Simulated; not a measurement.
Input and command of a calculation (plane waves; scalar-relativistic PAW potentials unless the input names others):

```yaml
crystal:
  lattice:
    - [-1.77378911, 1.77378911, 1.43807956]
    - [1.77378911, -1.77378911, 1.43807956]
    - [1.77378911, 1.77378911, -1.43807956]
  atoms:
    - { symbol: Zr, position: [0.1538947116, 0.6538947116, 0.8077894231] }
    - { symbol: Zr, position: [0.6538947116, 0.8461052884, 0.5] }
    - { symbol: Zr, position: [0.8461052884, 0.3461052884, 0.1922105769] }
    - { symbol: Zr, position: [0.3461052884, 0.1538947116, 0.5] }
    - { symbol: Ga, position: [0.75, 0.75, 0.0] }
    - { symbol: Ga, position: [0.25, 0.25, 0.0] }
basis:
  ecutwfc: 500
kpoints:
  mp_grid: { grid: [10, 10, 10] }
hamiltonian:
  xc: r2scan
scf:
  occupations: { method: gaussian, width: 0.1 }
  max_iter: 75
output:
  forces: true
  eigenvalues: true
  stress: true
```

```bash
dft run input.yaml --threads 1 --pin off --max-ram 2560MiB --backend cpu --events-out ev --progress --plain --runs-dir out
```

Abridged log:
```
Pseudopotentials: kind: paw
Pseudopotential: Zr, paw, valence charge 12, recommended cutoff 500 eV (meta_gga)
Pseudopotential: Ga, paw, valence charge 13, recommended cutoff 500 eV (meta_gga)
Functional definition: r2SCAN
Crystal: 6 atoms, lattice volume = 18.099 Å³
Basis set: ecut = 500 eV, 449 PW (Γ), exchange–correlation on 96×96×96 points (64 copies of the dense FFT grid, shifted against one another)
Bands: 45, of which v1, the nominal top of the filled ones, is band 37 counted from 1 (36 counted from 0)
Symmetry: 16 space group operations
Space group: I4/mcm (ITA 140), of the structure as read, at distance tolerance 2.6e-5 Å
k-points: 102 of 1000
Initial density: superposition of atomic densities (neutral atoms: chi_scale 0, normalization atom), corrected by the library's trained network
Initial wavefunctions: pseudopotential atomic-orbital guess
Functional: x = r2scan, c = r2scan; τ floored in thin density (d = 2e-4 eV/Å³)
SCF iter   1: F=—  HF=-27678.685406 eV  |F-HF|=—  |Δ(HF+E_count)|=         —  Δρ=1.01e1  dr2=1.44e4  dr2_τ=1.35e3  ethr=1.77e-3  ⟨swp⟩=86.4  Hψ=147772  notcnv=3  defer=288
SCF iter   2: F=—  HF=-24309.308409 eV  |F-HF|=—  |Δ(HF+E_count)|=    3.37e3  Δρ=4.11e0  dr2=1.74e3  dr2_τ=3.06e3  ethr=1.77e-3  ⟨swp⟩=43.5  Hψ=124224  notcnv=35  defer=795
SCF iter   3: F=—  HF=-23853.796781 eV  |F-HF|=—  |Δ(HF+E_count)|=    4.56e2  Δρ=9.94e-1  dr2=1.15e2  dr2_τ=1.66e2  ethr=1.77e-3  ⟨swp⟩=26.3  Hψ=66479  notcnv=0  defer=401
SCF iter   4: F=—  HF=-23792.666092 eV  |F-HF|=—  |Δ(HF+E_count)|=    6.11e1  Δρ=5.06e-1  dr2=2.22e1  dr2_τ=6.97e0  ethr=1.77e-3  ⟨swp⟩=27.8  Hψ=47169  notcnv=1  defer=373
SCF iter   5: F=—  HF=-23789.767071 eV  |F-HF|=—  |Δ(HF+E_count)|=    2.90e0  Δρ=9.70e-2  dr2=1.08e0  dr2_τ=1.10e0  ethr=1.77e-3  ⟨swp⟩=15.0  Hψ=25268  notcnv=0  defer=332
SCF iter   6: F=—  HF=-23789.269421 eV  |F-HF|=—  |Δ(HF+E_count)|=   4.98e-1  Δρ=6.79e-2  dr2=5.04e-1  dr2_τ=2.43e-1  ethr=1.46e-3  ⟨swp⟩=11.1  Hψ=15246  notcnv=0  defer=209
SCF iter   7: F=—  HF=-23789.179867 eV  |F-HF|=—  |Δ(HF+E_count)|=   8.96e-2  Δρ=7.64e-3  dr2=5.05e-3  dr2_τ=4.64e-3  ethr=6.81e-4  ⟨swp⟩=9.8  Hψ=14334  notcnv=0  defer=203
SCF iter   8: F=—  HF=-23789.187105 eV  |F-HF|=—  |Δ(HF+E_count)|=   7.24e-3  Δρ=1.94e-3  dr2=4.71e-4  dr2_τ=9.44e-5  ethr=6.82e-6  ⟨swp⟩=9.8  Hψ=23360  notcnv=0  defer=166
SCF iter   9: F=—  HF=-23789.187095 eV  |F-HF|=—  |Δ(HF+E_count)|=   9.44e-6  Δρ=6.33e-4  dr2=5.36e-5  dr2_τ=6.55e-6  ethr=6.36e-7  ⟨swp⟩=7.6  Hψ=16364  notcnv=0  defer=163
SCF iter  10: F=—  HF=-23789.187109 eV  |F-HF|=—  |Δ(HF+E_count)|=   1.39e-5  Δρ=5.43e-5  dr2=4.20e-7  dr2_τ=3.16e-8  ethr=7.25e-8  ⟨swp⟩=8.0  Hψ=19170  notcnv=0  defer=162
SCF iter  11: F=-23789.187112 eV  HF=-23789.187112 eV  |F-HF|=1.63e-9  |Δ(HF+E_count)|=   2.86e-6  Δρ=5.39e-6  dr2=2.86e-9  dr2_τ=2.56e-9  ethr=1.35e-10  ⟨swp⟩=87.7  Hψ=158388  notcnv=0
SCF 1 converged in 11 iterations: F = -23789.187112 eV  dr2 = 2.86e-9
SCF converged after 11 iterations
Free energy (F): -23789.187112 eV
Harris-Foulkes:  -23789.187112 eV  (|F-HF|=1.63e-9)
Internal energy: -23789.179585 eV  (E = F + TS)
E sigma→0 (E₀):  -23789.183349 eV
Entropy (-TS):   -0.007527 eV (-1.254 meV/atom)
Fermi energy:    95.560997 eV
--- Forces (eV/Å), atoms counted from 1 ---
  atom   1  Zr    -8.41748237    -8.41748237     0.00000000
  atom   2  Zr     8.41748237    -8.41748237     0.00000000
  atom   3  Zr     8.41748237     8.41748237     0.00000000
  atom   4  Zr    -8.41748237     8.41748237     0.00000000
  atom   5  Ga     0.00000000     0.00000000     0.00000000
  atom   6  Ga     0.00000000     0.00000000     0.00000000
--- Stress (GPa, compression-positive) ---
    10102.887697       0.000000       0.000000
        0.000000   10102.887697       0.000000
        0.000000       0.000000    9674.844450
  P = ⅓ Tr σ = 9960.2066 GPa (99602.066 kbar)
```

Task: The run was meant for a cell not far from equilibrium. What is wrong with this input?

Result: The fault is a lattice far too small (lattice vectors times 0.529). Setting it back cures it. The run converged all the same, with an energy at zero smearing 95.8 eV/atom above the reference's, pressure 9960.21 GPa, largest force 11.904 eV/Å, no gap on the mesh, so convergence alone doesn't show that an input is right. A reference run of the cell with lattice vectors -3.3520 3.3520 2.7176; 3.3520 -3.3520 2.7176; 3.3520 3.3520 -2.7176 Å and the atoms in their places converged, and the end of its own relaxation has pressure 0.02 GPa, largest force 0.002 eV/Å, no gap on the mesh.

The run took 87 s on 1 thread of Intel(R) Xeon(R) Platinum 8259CL CPU @ 2.50GHz (Skylake/Cascade Lake), with other jobs on the host, peak memory 0.53 GiB.